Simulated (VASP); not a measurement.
## DyN under changes of volume

One of the cells (13.471 Å³/atom); the others are scaled copies at fixed shape and fractional positions:

```xyz
2
Lattice="0.0000 2.3794 2.3794 2.3794 0.0000 2.3794 2.3794 2.3794 0.0000" Properties=species:S:1:pos:R:3 pbc="T T T"
Dy    0.0000    0.0000    0.0000
N     2.3794    2.3794    2.3794
```

* Program: VASP 6.6.1
* Functional: LDA
* Potentials or basis: VASP PAW PBE potentials, release 64 (Dy, N)
* Cutoff: 520 eV
* k mesh: 8 × 8 × 8
* Occupations: fermi-dirac, width 0.05 eV
* Spin: collinear spin, ferromagnetic start
* Starting moments: [5.0, 0.0] μB

```tsv
volume (Å³/atom)	energy over the lowest point (meV/atom)	pressure (GPa)
12.932	?	?
13.202	2.68	3.9
13.471	0.00	0.0
13.741	3.37	-3.1
14.010	10.52	-5.7
```

What does the run at 12.932 Å³/atom give?

Energy over the lowest point 11.99 meV/atom; pressure 8.0 GPa.

Worked out: A Birch-Murnaghan fit of order 2 (a polynomial in V^(-2/3)) to the other rows has its minimum at 13.45 Å³/atom with B0 = V·E''(V) = 155 GPa. It gives 10.68 meV/atom at 12.932 Å³/atom, against the run's 11.99, and -dE/dV = 6.6 GPa, against 8.0.

Energies are extrapolated to zero smearing.

Caveats: the magnetic or orbital state may not be the lowest; the PAW data sets were made with another functional, which shifts forces and pressure a little; without U or exact exchange the f levels are misplaced, which can close gaps and shift moments and volumes.

Cost: 5 timed runs behind this (LDA equation of state; inputs of 2 atoms) took 75 s to 1.7 min of wall time each (median 94 s), on one MPI rank of Intel Xeon Platinum 8488C (Sapphire Rapids). Launch command: `mpirun -np 1 vasp_std > vasp.out`. The hosts were shared with other jobs, which can slow a run.
